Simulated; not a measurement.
Runs of the program on TiSe. The structure is tetragonal, space group P4/nmm (No. 129). The conventional cell has a = 4.178 Å, b = 4.178 Å, c = 5.984 Å, α = 90.00°, β = 90.00°, γ = 90.00°. Se (site symmetry 4mm) has 4 Ti at 2.53 Å as nearest neighbours. Ti (site symmetry -4m2) is surrounded by 4 Se at 2.53 Å. The cell comes from a database or a generator and needn't be the stable form of this composition.

```csv
screening (1/Å),gap on the mesh (eV),pressure (GPa),largest force (eV/Å)
0.1,none,-2.0,0.25
0.3,none,(a),0.23
0.2,none,-1.9,0.25
0.15,none,-1.9,0.26
0.6,none,(b),0.12
```

Alike in all rows: task single point; level HSE06 form with a typed share of exact exchange; potentials or basis built-in PAW; no spin polarisation; cell as given; k mesh 4 × 4 × 3; cutoff (eV) 420; smearing fermi-dirac 0.05 eV; the mesh is coarse, so values aren't converged.

Fill in the values left out.

(a) -1.6; (b) -1.0.

Caveats: all runs use coarse meshes; the PAW data sets come from PBE, with cores solved anew for the run's functional, which leaves a small shift of forces and pressure; the thresholds are loose for stress.

A k mesh can miss the band edges, and the runs leave out spin-orbit coupling on Se.

A gap of «none» marks a metal or a gap under the smearing width.

Run times: 5 timed runs behind this (inputs of 4 atoms) took 34 to 38 s of wall time each (median 36 s), on 2 threads of Intel Xeon 6975P-C (Granite Rapids). Launch command: `dft run input.yaml --threads 2 --pin off --max-ram 5632MiB --backend cpu --events-out ev --progress --plain --runs-dir out`. The hosts were shared with other jobs. The program was a development build.
